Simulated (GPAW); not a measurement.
Crystal: HgS.

```xyz
2
Lattice="0.0000 2.7908 2.7908 2.7908 0.0000 2.7908 2.7908 2.7908 0.0000" Properties=species:S:1:pos:R:3 pbc="T T T"
Hg    0.0000    0.0000    0.0000
S     2.7908    2.7908    2.7908
```

Measurements of this composition are mostly on another form, of space group No. 152.

- Program: GPAW 26.7.0
- Task: relaxation of cell and atoms
- Functional: RPBE
- Dispersion: D4
- Potentials or basis: the program's PAW data sets (release 1.2.1) made for this functional
- Cutoff: 600 eV
- Basis: pw
- k mesh: 8 × 8 × 8
- Occupations: fermi-dirac, width 0.05 eV
- Spin: no spin polarisation

At the start: pressure -3.5 GPa; volume 21.74 Å³/atom.

Q: How do energy, volume and symmetry change on relaxing?

A: Over 3 steps the energy falls by 12.6 meV/atom and the volume is 20.55 Å³/atom (-5.4 %); space group Fm-3m (No. 225, to 0.05 Å).

Step by step:
```
step  energy change (eV)  largest force (eV/Å)  pressure (GPa)  volume (Å³)
   1              0.0000                0.0000           -3.54        43.47
   2             -0.0089                0.0000           -2.92        43.03
   3             -0.0253                0.0000            0.29        41.10
```

Final structure:
```yaml
crystal:
  lattice:
    - [0.00000, 2.73916, 2.73916]
    - [2.73916, 0.00000, 2.73916]
    - [2.73916, 2.73916, 0.00000]
  atoms:
    - { symbol: Hg, position: [0.00000, 0.00000, 0.00000] }
    - { symbol: S, position: [0.50000, 0.50000, 0.50000] }
```

Caveat: the real-space grid changes only in steps as the cell moves; pairwise dispersion overbinds metals, which lowers pressure and volume.

Time and hardware: the RPBE+D4 cell relaxation behind this (2 atoms in its input) took 73 s of wall time on one thread of Arm Neoverse V2. The host was shared with other jobs, which can slow a run.
